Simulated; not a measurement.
Crystal: BaAs2Ru2.

```
CELL_PARAMETERS angstrom
-2.08560 2.08560 6.21246
2.08560 -2.08560 6.21246
2.08560 2.08560 -6.21246
ATOMIC_POSITIONS crystal
Ba 0.00000 0.00000 0.00000
Ru 0.25000 0.75000 0.50000
Ru 0.75000 0.25000 0.50000
As 0.34863 0.34863 0.00000
As 0.65137 0.65137 0.00000
```

The cell is a database's computed one.

| Quantity | Value |
| --- | --- |
| Program | unnamed code |
| Task | single point |
| Functional | PBE |
| Potentials or basis | built-in PAW |
| Cutoff | 420 eV (not typed: the program's choice for these potentials) |
| k mesh | 9 × 9 × 9 |
| Occupations | fermi-dirac, width 0.05 eV |
| Spin | no spin polarisation |

On this cell: pressure 1.6 GPa; largest force 0.396 eV/Å; band gap on the k mesh none (metal or under the smearing width).

The same run follows on a disturbed copy (atoms moved at random, drawn with an rms of 0.05 Å):

```
Ba Ru As
1.0
    -2.08560    2.08560    6.21246
     2.08560   -2.08560    6.21246
     2.08560    2.08560   -6.21246
Ba Ru As
1 2 2
Direct
  0.00311 0.99434 0.99838
  0.25916 0.74897 0.51187
  0.74059 0.24518 0.49257
  0.35451 0.35851 0.00987
  0.64416 0.64245 0.99112
```

Problem. What changes?

Solution. The energy (extrapolated to zero smearing) moves by +8.5 meV/atom; pressure 0.4 GPa; largest force 0.947 eV/Å; band gap on the k mesh none (metal or under the smearing width).

Forces in eV/Å, atoms in the order of the input:
```
Ba   0.051 -0.030 -0.054
Ru   0.145 -0.908  0.224
Ru  -0.091  0.628  0.384
As  -0.302 -0.272 -0.396
As   0.197  0.583 -0.158
```

Stress tensor (GPa, compression positive):
```
 0.81  0.00 -0.73
 0.00  0.45 -1.49
-0.73 -1.49 -0.21
```

Of two timed runs behind this (PBE single point; inputs of 5 atoms), the shorter took 12 s of wall time and the longer 99 s, on 2 threads of Arm Neoverse V1. Launch command: `dft run input.yaml --threads 2 --pin off --max-ram 5120MiB --backend cpu --events-out ev --progress --plain --runs-dir out`. The hosts were shared, so the times are rough. The program was a development build.
